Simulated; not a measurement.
AlNi3:

```
Ni Al
1.0
     3.52305    0.00000    0.00000
     0.00000    3.52305    0.00000
     0.00000    0.00000    3.52305
Ni Al
3 1
Direct
  0.50000 0.50000 0.00000
  0.50000 0.00000 0.50000
  0.00000 0.50000 0.50000
  0.00000 0.00000 0.00000
```

The cell is a database's computed one.

Base run:

* Program: an electronic-structure code
* Functional: PBEsol
* Potentials or basis: built-in PAW
* Cutoff: 420 eV (not typed: the program's choice for these potentials)
* k mesh: 6 × 6 × 6
* Occupations: fermi-dirac, width 0.05 eV
* Spin: collinear spin, ferromagnetic start
* Starting moments: [2.0, 2.0, 2.0, 0.0] μB
* Fixed moment: 6 μB

Its results: pressure 29.1 GPa; site moments Ni +1.61; Al +0.33 μB.

After a change of settings the same cell gave: pressure 2.9 GPa; site moments Ni +0.69; Al +0.04 μB. Which change was it?
A. fixed moment from 6 μB to 3.8 μB; moments at the start from [2.0, 2.0, 2.0, 0.0] to [1.27, 1.27, 1.27, 0.0]
B. fixed moment from 6 μB to 4.5 μB; moments at the start from [2.0, 2.0, 2.0, 0.0] to [1.5, 1.5, 1.5, 0.0]
C. fixed moment from 6 μB to 1.5 μB; moments at the start from [2.0, 2.0, 2.0, 0.0] to [0.5, 0.5, 0.5, 0.0]
D. fixed moment from 6 μB to 2.2 μB; moments at the start from [2.0, 2.0, 2.0, 0.0] to [0.73, 0.73, 0.73, 0.0]

D.

Caveats: the total moment is fixed, so each spin has its own Fermi level; the PAW data sets come from PBE, with cores solved anew for the run's functional, which leaves a small shift of forces and pressure; the thresholds are loose for stress; the pressure on the cell as given is tens of GPa (some runs).

Cost: 7 timed runs behind this (PBEsol single point; inputs of 4 atoms) took 1.1 to 1.4 s of wall time each (median 1.2 s), on 2 threads of Intel Xeon 6975P-C (Granite Rapids). Launch command: `dft run input.yaml --threads 2 --pin off --max-ram 5632MiB --backend cpu --events-out ev --progress --plain --runs-dir out`. The hosts were shared, so the times are rough. The program was a development build.
